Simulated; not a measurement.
Does relaxation matter for the field gradients of Cs2ZnBr4?

Start: a structure deposited in the COD.

```cif
data_Cs2ZnBr4
_symmetry_space_group_name_H-M 'Pnma'
_symmetry_Int_Tables_number 62
_cell_length_a 10.1960
_cell_length_b 7.7700
_cell_length_c 13.5170
_cell_angle_alpha 90.000
_cell_angle_beta 90.000
_cell_angle_gamma 90.000
loop_
_atom_site_label
_atom_site_type_symbol
_atom_site_symmetry_multiplicity
_atom_site_Wyckoff_symbol
_atom_site_fract_x
_atom_site_fract_y
_atom_site_fract_z
Cs1 Cs 4 c 0.4766 0.2500 0.8284
Cs5 Cs 4 c 0.6378 0.2500 0.3966
Zn Zn 4 c 0.2356 0.2500 0.4214
Br13 Br 4 c 0.3109 0.2500 0.5904
Br17 Br 4 c 0.0030 0.2500 0.4021
Br21 Br 8 d 0.3255 0.0000 0.3461
```

One atom of each set is listed.

The numbers come from a DFT calculation (PBE, plane waves and PAW, scalar-relativistic, 420 eV cutoff, Γ-centred 3×4×2 k-points, Fermi–Dirac smearing 0.02 eV).

The largest force at the start is 0.37 eV/Å. Relaxing the ions at fixed cell moves them by 0.074 Å at most (atom 8, Cs) and 0.059 Å rms.

```json
{"site": "Cs1", "moved (Å)": "0.064", "first shell before": "9 Br at 3.58–4.02 Å", "first shell after": "9 Br at 3.57–3.99 Å", "V_zz before (10²¹ V/m²)": "-3.47", "η before": "0.56"}
{"site": "Cs5", "moved (Å)": "0.074", "first shell before": "11 Br at 3.72–4.27 Å; also 1 Zn at 4.11 Å", "first shell after": "11 Br at 3.74–4.38 Å; also 1 Zn at 4.07 Å", "V_zz before (10²¹ V/m²)": "1.93", "η before": "0.08"}
{"site": "Zn", "moved (Å)": "0.020", "first shell before": "4 Br at 2.38–2.41 Å", "first shell after": "4 Br at 2.42–2.43 Å", "V_zz before (10²¹ V/m²)": "0.78", "η before": "0.16"}
{"site": "Br13", "moved (Å)": "0.027", "first shell before": "1 Zn at 2.41 Å", "first shell after": "1 Zn at 2.43 Å", "V_zz before (10²¹ V/m²)": "22.2", "η before": "0.08"}
{"site": "Br17", "moved (Å)": "0.067", "first shell before": "1 Zn at 2.39 Å", "first shell after": "1 Zn at 2.42 Å", "V_zz before (10²¹ V/m²)": "23.6", "η before": "0.03"}
{"site": "Br21", "moved (Å)": "0.066", "first shell before": "1 Zn at 2.38 Å", "first shell after": "1 Zn at 2.42 Å", "V_zz before (10²¹ V/m²)": "21.7", "η before": "0.07"}
```

Task: How do the gradients change?

Result: 

```tsv
site	V_zz after	η after	change of V_zz
Cs1	-3.56	0.39	-0.09
Cs5	1.74	0.35	-0.19
Zn	0.75	0.08	-0.03
Br13	23.2	0.07	+1.09
Br17	24.3	0.02	+0.67
Br21	22.6	0.07	+0.95
```

The largest change of V_zz is on Br13, from 22.2 to 23.2. In per cent, |V_zz| changes by -10 to +2 on Cs, -5 on Zn, +3 to +5 on Br (all sites that start above 0.5). Where |V_zz| stays above 0.1 and the axes keep their order, η moves most on Cs5, from 0.08 to 0.35. On Zn V_xx and V_yy change places (or their axes turn by over 50°), so the two values of η hide a larger change.

Without spin–orbit coupling (the program notes it for Cs) the gradients can shift by some per cent, and by up to a factor of two, as the program warns.

Time and hardware: of two timed runs behind this (inputs of 28 atoms), the shorter took 2.2 min of wall time and the longer 6.5 min, on one thread of Intel Xeon Platinum 8488C (Sapphire Rapids). Launch command: `dft run input.yaml --threads 1 --pin off --max-ram 3072MiB --backend cpu --events-out ev --progress --plain --runs-dir out`. The hosts were shared with other jobs. The program was a development build.
